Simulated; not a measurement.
YbNi2B2C: La on a Yb site

Level of theory: PBE, no spin polarisation, scalar-relativistic; plane waves to 420 eV (PAW set soft_2), k-mesh 4×3×3 shifted by half a step.

The relaxed host crystal (no gap at this level of theory):

```cif
data_structure
_symmetry_space_group_name_H-M 'P 1'
_symmetry_Int_Tables_number 1
_cell_length_a 5.7568
_cell_length_b 5.7568
_cell_length_c 5.7568
_cell_angle_alpha 144.321
_cell_angle_beta 144.321
_cell_angle_gamma 51.347
_cell_volume 64.55
loop_
_atom_site_label
_atom_site_type_symbol
_atom_site_fract_x
_atom_site_fract_y
_atom_site_fract_z
_atom_site_occupancy
B1 B 0.35697 0.35697 0.00000 1
B2 B 0.64303 0.64303 0.00000 1
C1 C 0.50000 0.50000 0.00000 1
Ni1 Ni 0.75000 0.25000 0.50000 1
Ni2 Ni 0.25000 0.75000 0.50000 1
Yb1 Yb 0.00000 0.00000 0.00000 1
```

Supercell of 24 atoms, rows of the matrix [[0,-1,0],[0,2,2],[-2,0,-2]] times the cell vectors; La on a Yb site at (0.000, 0.000, 0.000) in fractions of the cell above. Atoms are relaxed at the host's cell, from a start shaken by 0.03 Å near the defect. The cell loses 1 of its 4 Yb, so this is a heavily doped crystal.

Distances from the La atom (Å), by shell of the perfect crystal:

```csv
shell,perfect crystal,"relaxed, charge 0"
4 C,2.49,2.58
```

```tsv
charge	gap of the cell on the mesh (eV)
0	0.00
```

Formation energy of the neutral defect: 0.31 eV, taking atoms from and to the elements' standard states (no corrections for gases), so it belongs to those chemical potentials alone.

Relaxed cell at charge 0:

```
YbNi2B2C La_Yb charge 0
1.0
    -1.7636    1.7636   -5.1885
     7.0543    0.0000    0.0000
     0.0000   -7.0543    0.0000
B C Ni La Yb
8 4 8 1 3
Direct
  0.2819 0.3252 0.3243
  0.2858 0.8187 0.3249
  0.2857 0.3257 0.8179
  0.2906 0.8202 0.8195
  0.7091 0.1815 0.1807
  0.7140 0.6760 0.1822
  0.7139 0.1830 0.6752
  0.7178 0.6765 0.6758
  0.9956 0.2581 0.2573
  0.9999 0.7424 0.2585
  0.9998 0.2593 0.7415
  0.0041 0.7436 0.7428
  0.4999 0.8743 0.1266
  0.4959 0.3764 0.1247
  0.5037 0.8762 0.6246
  0.4999 0.3764 0.6245
  0.4960 0.1255 0.3755
  0.4999 0.6253 0.3756
  0.4998 0.1274 0.8735
  0.5038 0.6253 0.8754
  0.9999 0.0009 0.0001
  0.9999 0.5008 0.0001
  0.9999 0.0008 0.5001
  0.9998 0.5008 0.5001
```

Caveats: 4f shell without a U, which puts 4f levels too near the Fermi level; a metal with Cr, Mn, Fe, Co or Ni was run without spin, and may be magnetic; small supercell, so energies and levels can be off by tenths of an eV; one random start near the defect, so other minima are possible.

Wall time of the runs, where recorded: PBE single point (24 atoms), 7.9 s; PBE cell relaxation (6 atoms), 43 s; PBE relaxation (24 atoms), 86 s. They ran on 8 threads of Arm Neoverse V2. Launch command: `dft run input.yaml --threads 8 --pin off --max-ram 14336MiB --backend cpu --events-out ev --progress --plain --runs-dir out`. This isn't a like-for-like benchmark. The machines were shared, so the times are rough. The program was a development build.
